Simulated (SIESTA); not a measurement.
# HgF2: equation of state with PBEsol

HgF2:

```
Hg F
1.0
     0.00000    2.77000    2.77000
     2.77000    0.00000    2.77000
     2.77000    2.77000    0.00000
Hg F
1 2
Direct
  0.00000 0.00000 0.00000
  0.75000 0.75000 0.75000
  0.25000 0.25000 0.25000
```

* Program: SIESTA 5.4.2
* Task: equation of state
* Functional: PBEsol
* Potentials or basis: PseudoDojo 0.4 standard (PBEsol files)
* Basis: DZP (energy shift 0.003 Ry; two zetas on semicore shells)
* Grid cutoff: 800 Ry
* Energy shift: 0.003 Ry
* k mesh: 8 × 8 × 8
* Occupations: fermi-dirac, width 0.05 eV
* Spin: no spin polarisation

```
Equilibrium volume                      : 14.07 Å³/atom
Bulk modulus                            : 112 GPa
Pressure derivative of the bulk modulus : 5.3
```

Energy against volume, from the lowest point:
```csv
volume (Å³/atom),energy (meV/atom)
13.319,15.29
13.603,5.49
13.886,0.56
14.169,0.00
14.453,3.27
14.736,9.91
15.019,19.48
```

All runs of the series together: 120 s on 1 thread of Intel(R) Xeon(R) 6975P-C (Granite Rapids), on a shared host.

Caveat: short orbitals over semicore shells can move pressures by several GPa; the valence orbitals were made in a potential fitted to the semicore shell under them, which widens gaps by tenths of an eV or more; the basis of atomic orbitals isn't converged, which shifts pressures, moduli and gaps. Spin-orbit coupling is left out, which matters for the levels of Hg.
